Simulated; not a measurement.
All cells below were computed with PBE (plane-wave PAW, no spin polarisation, atoms fixed as given).

Question: Which of them gave these results: no gap, pressure 11.8 GPa, largest force 0.00 eV/Å, largest positive Bader charge +1.23 e?
A.
LaB2Rh3 (420 eV, 5×5×8 mesh on the cell that ran, as a rule the primitive one, fermi-dirac 0.1 eV)
Space group C2/m (No. 12). a = 5.568 Å, b = 9.613 Å, c = 3.218 Å, α = 90.00°, β = 90.35°, γ = 90.00°
```
atom  site  symmetry       x       y       z
  La    2a       2/m  0.0000  0.0000  0.0000
  Rh    2d       2/m  0.5000  0.0000  0.5000
  Rh    4f        -1  0.2500  0.2500  0.5000
   B    4g         2  0.5000  0.8360  0.0000
```
B.
SrAsAu (420 eV, 9×9×4 mesh on the cell that ran, as a rule the primitive one, fermi-dirac 0.0343 eV)
```
Au Sr As
1.0
     2.24688    3.89171    0.00000
    -2.24688    3.89171    0.00000
     0.00000    0.00000    8.36425
Au Sr As
2 2 2
Cartesian
  0.0000 0.0000 0.0000
  0.0000 0.0000 4.1821
  -0.0002 2.5946 2.0911
  -0.0002 5.1888 6.2732
  -0.0002 2.5946 6.2732
  -0.0002 5.1888 2.0911
```
C.
MgAl2Cu (420 eV, 9×9×5 mesh on the cell that ran, as a rule the primitive one, fermi-dirac 0.1 eV)
Space group Cmcm (No. 63). a = 4.053 Å, b = 9.359 Å, c = 7.196 Å, α = 90.00°, β = 90.00°, γ = 90.00°
| atom | site | symmetry | x | y | z |
| --- | --- | --- | --- | --- | --- |
| Al | 8f | m.. | 0.5000 | 0.8558 | 0.0556 |
| Cu | 4c | m2m | 0.0000 | 0.7801 | 0.2500 |
| Mg | 4c | m2m | 0.5000 | 0.5651 | 0.2500 |

Answer: B. The others gave MgAl2Cu: no gap, -2.0 GPa; LaB2Rh3: no gap, -7.0 GPa.

Origins: SrAsAu, a known structure type with other elements, at an estimated volume; MgAl2Cu, a database entry at a rescaled volume; LaB2Rh3, a known structure type with other elements, at an estimated volume.

Time and hardware: 3 timed runs behind this (inputs of 6 to 8 atoms) took 66 s to 2.2 min of wall time each, on one thread (processor not recorded). The program was a development build.
